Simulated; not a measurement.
Computed with an electronic-structure code, DFT PBEsol, scalar-relativistic, plane waves, PAW. Settings: cutoff 420 eV, Γ-centred meshes no coarser than 0.19 Å⁻¹ for metals and 0.3 Å⁻¹ for insulators (2π included), Gaussian smearing.

These are static lattice energies at zero pressure. Only the structures computed here compete, so a lower one can exist. The k mesh leaves about 4 meV/atom of noise in metals. Weakly bound directions are ill-defined at this level, which has no dispersion term (KSO2F P4/nmm). No run is spin-polarised.

3 distinct structures were compared, and 2 of them are shown here.

(1) Order these relaxed structures of KSO₂F by energy, lowest first, with the energy over the lowest of them.
A.

```xyz
10
Lattice="3.1861 0.0000 0.0000 0.0000 3.1861 0.0000 0.0000 0.0000 13.0188" Properties=species:S:1:pos:R:3 pbc="T T T"
K     1.5930    0.0000    1.8462
K     0.0000    1.5930   11.1725
S     1.5930    0.0000    8.0045
S     0.0000    1.5930    5.0143
O     1.5930    0.0000    5.2522
O     0.0000    1.5930    7.7666
O     1.5930    0.0000    9.4793
O     0.0000    1.5930    3.5395
F     0.0000    0.0000    0.0000
F     1.5930    1.5930    0.0000
```

B.

```xyz
10
Lattice="4.7216 0.0000 0.0000 0.0000 5.5744 0.0000 -2.1354 0.0000 6.5770" Properties=species:S:1:pos:R:3 pbc="T T T"
K     2.4406    1.3912    1.8968
K     0.1456    4.1784    4.6802
S    -0.1147    4.0506    1.0663
S     2.7009    1.2634    5.5107
O     2.4723    0.1995    4.5065
O     0.1139    2.9867    2.0704
O     3.1650    4.2156    0.7747
O    -0.5788    1.4284    5.8023
F     0.1243    5.4727    2.1174
F     2.4619    2.6855    4.4596
```

Answers

(1) B (0 meV/atom), A (843 meV/atom).

Wall times, where recorded: PBEsol relaxation (2 runs, 2 atoms), 22 to 38 s each on one thread; PBEsol cell relaxation (5 runs, 4 to 32 atoms), 64 s to 17 min each on 1 to 2 threads. They ran on Arm Neoverse V2 or Intel Xeon Platinum 8375C (Ice Lake), where recorded. This isn't a like-for-like benchmark. Some hosts were shared, so the times are rough. The program was a development build.
